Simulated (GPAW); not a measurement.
Crystal: ScF3.

```
Sc F
1.0
     4.01245    0.00000    0.00000
     0.00000    4.01245    0.00000
     0.00000    0.00000    4.01245
Sc F
1 3
Direct
  0.00000 0.00000 0.00000
  0.00000 0.00000 0.50000
  0.00000 0.50000 0.00000
  0.50000 0.00000 0.00000
```

| Property | Result |
| --- | --- |
| Program | GPAW 26.7.0 |
| Task | relaxation of cell and atoms |
| Functional | RPBE |
| Dispersion | D4 |
| Potentials or basis | the program's PAW data sets (release 1.2.1) made for this functional |
| Cutoff | 800 eV |
| Basis | pw |
| k mesh | 7 × 7 × 7 |
| Occupations | fermi-dirac, width 0.05 eV |
| Spin | no spin polarisation |

At the start: pressure 3.1 GPa; volume 16.15 Å³/atom.

Where does the relaxation end?

Over 16 steps the energy falls by 10.0 meV/atom and the volume is 16.70 Å³/atom (+3.4 %); space group Pm-3m (No. 221, to 0.05 Å).

The path:
```csv
step,energy change (eV),largest force (eV/Å),pressure (GPa),volume (Å³)
1,0.0000,0.0000,3.14,64.60
2,-0.0044,0.0000,2.89,64.75
3,-0.0120,0.0000,2.41,65.05
4,-0.0212,0.0000,1.76,65.47
5,-0.0301,0.0000,1.00,65.98
6,-0.0372,0.0000,0.19,66.54
7,-0.0417,0.0000,-0.60,67.12
8,-0.0416,0.0000,-0.59,67.11
9,-0.0417,0.0000,-0.57,67.10
10,-0.0417,0.0000,-0.54,67.07
11,-0.0416,0.0000,-0.50,67.04
12,-0.0411,0.0000,-0.45,67.01
13,-0.0407,0.0000,-0.39,66.96
14,-0.0404,0.0000,-0.33,66.92
15,-0.0403,0.0000,-0.25,66.86
16,-0.0398,0.0000,-0.15,66.79
```

Final structure:
```
CELL_PARAMETERS angstrom
4.05730 0.00000 0.00000
0.00000 4.05730 0.00000
0.00000 0.00000 4.05730
ATOMIC_POSITIONS crystal
Sc 0.00000 0.00000 0.00000
F 0.00000 0.00000 0.50000
F 0.00000 0.50000 0.00000
F 0.50000 0.00000 0.00000
```

Caveat: the real-space grid changes only in steps as the cell moves.

Run time: the RPBE+D4 cell relaxation behind this (4 atoms in its input) took 6.5 min of wall time on one thread of Arm Neoverse V2. The host was shared, so the time is rough.
